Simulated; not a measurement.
# H₃OF: ¹⁷O NMR of the central transition

Cell: a Materials Project structure (computed, not necessarily an observed phase), taken as it stands.

Space group Pnma (No. 62); a = 5.8921, b = 4.1712, c = 6.1026 Å.

```csv
site,Wyckoff,site symmetry,x,y,z
H1,4c,.m.,0.8024,0.2500,0.5452
H5,8d,1,0.1024,0.5469,0.2375
O,4c,.m.,0.5808,0.7500,0.1700
F,4c,.m.,0.6358,0.2500,0.3759
```

One atom of each set is listed.

All values are calculated (DFT, r2SCAN, plane waves and PAW, scalar-relativistic, 500 eV cutoff, Γ-centred 4×6×4 k-points, Fermi–Dirac smearing 0.02 eV), not measured.

¹⁷O has I = 5/2 and Q = -25.58 mb (Pyykkö 2018); at 16.4 T its Larmor frequency is ν₀ = 94.7 MHz. Only the quadrupole interaction is simulated: positions count from each site's isotropic chemical shift, and J coupling is left out, as are shift anisotropy and dipolar coupling, which fast spinning averages.

(1) Simulate the second-order pattern (fast magic-angle spinning, Gaussian broadening 0.3 kHz) of site O (3 H at 1.03 Å).

Answers

(1) The calculation gives C_Q = 7.53 MHz and η = 0.03, so ν_Q = 1.13 MHz and the centre of gravity lies at -37.9 ppm (-3.59 kHz).

```tsv
offset (kHz)	height
-9.343	0
-9.066	1
-8.789	5
-8.511	5
-8.234	6
-7.956	6
-7.679	6
-7.401	6
-7.124	6
-6.846	6
-6.569	7
-6.291	7
-6.014	8
-5.736	45
-5.459	89
-5.181	62
-4.904	49
-4.627	44
-4.349	41
-4.072	40
-3.794	39
-3.517	40
-3.239	40
-2.962	42
-2.684	44
-2.407	47
-2.129	53
-1.852	64
-1.574	96
-1.297	100
-1.019	14
-0.742	0
```

At O V_zz stands upright on the plane through its three neighbours (within 1°).

A run of the calculation behind this (20 atoms in its input) took 44 s of wall time on one thread of Intel Xeon Platinum 8259CL (Skylake/Cascade Lake). Launch command: `dft run input.yaml --threads 1 --pin off --max-ram 2560MiB --backend cpu --events-out ev --progress --plain --runs-dir out`. The host was shared, so the time is rough. The program was a development build.
